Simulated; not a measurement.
Computed with DFT PBE, scalar-relativistic, plane waves, PAW. Settings: cutoff 420 eV, Γ-centred meshes no coarser than 0.19 Å⁻¹ for metals and 0.3 Å⁻¹ for insulators (2π included), Gaussian smearing.

Temperature and zero-point effects are left out. Only the structures computed here compete, so a lower one can exist. The k mesh leaves about 4 meV/atom of noise in metals. No run is spin-polarised.

8 distinct structures were compared, and only named types are asked about.

Question: Which is lower for YCl, the tungsten carbide or the zinc blende structure, and by how much?

Answer: The tungsten carbide structure, by 365 meV/atom. It takes 22.9 Å³/atom against 30.1.

Question: Which is lower for YCl, the FeSi (B20) (Cl on Fe sites) or the tungsten carbide structure, and by how much?

Answer: The tungsten carbide structure, by 162 meV/atom. It takes 22.9 Å³/atom against 26.5.

Question: Which is lower for YCl, the zinc blende or the NaTl (B32) structure, and by how much?

Answer: The zinc blende structure, by 746 meV/atom. It takes 30.1 Å³/atom against 29.2.

Wall-clock times, where recorded: PBE relaxation (2 atoms), 20 s; PBE cell relaxation (9 runs, 2 to 8 atoms), 13 s to 11 min each. They ran on one thread of various Arm Neoverse and Intel Xeon processors (where recorded). This isn't a like-for-like benchmark. Some hosts were shared with other jobs. The program was a development build.
